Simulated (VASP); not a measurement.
Here is a VASP 6.6.1 calculation.

File INCAR:

```
ALGO     = Normal         # electronic algorithm
EDIFF    = 1E-7           # SCF threshold, eV
ENCUT    = 520            # plane-wave cutoff, eV
GGA      = PE             # functional
ISIF     = 2              # what is computed and relaxed
ISMEAR   = -1             # smearing method
ISPIN    = 2              # spin polarisation
LASPH    = T              # aspherical terms in the spheres
LCHARG   = F              # write CHGCAR
LMAXMIX  = 6              # l up to which the mixer works
LORBIT   = 11             # projections on sites
LREAL    = F              # projectors in reciprocal space
LWAVE    = F              # write WAVECAR
MAGMOM   = 7 0            # initial moments
NBANDS   = 22             # bands
NELM     = 120            # most SCF steps
PREC     = Accurate       # precision mode
SIGMA    = 0.05           # smearing width, eV
```

KPOINTS

```
k-points
0
Gamma
  8 8 8
```

The input POSCAR:

```
EuS
1.0
    0.0000000000      2.9785000000      2.9785000000
    2.9785000000      0.0000000000      2.9785000000
    2.9785000000      2.9785000000      0.0000000000
Eu S
1 1
Direct
    0.0000000000      0.0000000000      0.0000000000
    0.5000000000      0.5000000000      0.5000000000
```

KPOINTS_OPT

```
path GXWKGLUWLK,UX
10
line-mode
reciprocal
 0.0000000000  0.0000000000  0.0000000000  G
 0.5000000000  0.0000000000  0.5000000000  X

 0.5000000000  0.0000000000  0.5000000000  X
 0.5000000000  0.2500000000  0.7500000000  W

 0.5000000000  0.2500000000  0.7500000000  W
 0.3750000000  0.3750000000  0.7500000000  K

 0.3750000000  0.3750000000  0.7500000000  K
 0.0000000000  0.0000000000  0.0000000000  G

 0.0000000000  0.0000000000  0.0000000000  G
 0.5000000000  0.5000000000  0.5000000000  L

 0.5000000000  0.5000000000  0.5000000000  L
 0.6250000000  0.2500000000  0.6250000000  U

 0.6250000000  0.2500000000  0.6250000000  U
 0.5000000000  0.2500000000  0.7500000000  W

 0.5000000000  0.2500000000  0.7500000000  W
 0.5000000000  0.5000000000  0.5000000000  L

 0.5000000000  0.5000000000  0.5000000000  L
 0.3750000000  0.3750000000  0.7500000000  K

 0.6250000000  0.2500000000  0.6250000000  U
 0.5000000000  0.0000000000  0.5000000000  X
```

Potentials or basis: VASP PAW PBE potentials, release 64 (Eu, S).

Command:

```sh
$ cat potpaw_PBE.64/Eu/POTCAR potpaw_PBE.64/S/POTCAR > POTCAR
$ mpirun -np 1 vasp_std > vasp.out
```

Estimate the site moments.

Eu +6.59; S -0.07 μB.

Predict the band gap along the path.

none (metal or under the smearing width).

Predict the net moment.

6.98 μB per cell.

What does it give for the pressure?

-2.8 GPa.

Caveat: spin-orbit coupling is left out, which moves the levels of the heavy elements; a cell with one magnetic atom can't hold antiferromagnetic order, which such compounds often take; without U or exact exchange the f levels are misplaced, which can close gaps and shift moments and volumes. The state reached can hang on the start; a lower one may exist.

**Measured values to compare with.**

From “Crystal-field mediated electronic transitions of EuS up to 35 GPa”, 2022, pmc:8786971, for a powder of EuS at 300 K: band gap 1.72 eV (optical).

Against the measured gap of EuS, 1.72 eV (optical; 300 K; powder; “Crystal-field mediated electronic transitions of EuS up to 35 GPa”, 2022, pmc:8786971), the calculated 0.00 eV is off by -1.72 eV. So large a miss can be the level of theory's own, or it may mean another phase, state or a wrong row. Spin-orbit coupling on Eu is left out. The value is that of PBE, without temperature or zero-point motion. Semilocal functionals fall short of measured gaps as a rule. The run's magnetic order (collinear spin, ferromagnetic start) needn't be the measured crystal's.

The PBE band structure behind this (2 atoms in its input) took 2.8 min of wall time on one MPI rank of AMD EPYC 9R14 (Zen 4). The host was shared with other jobs, which can slow a run.
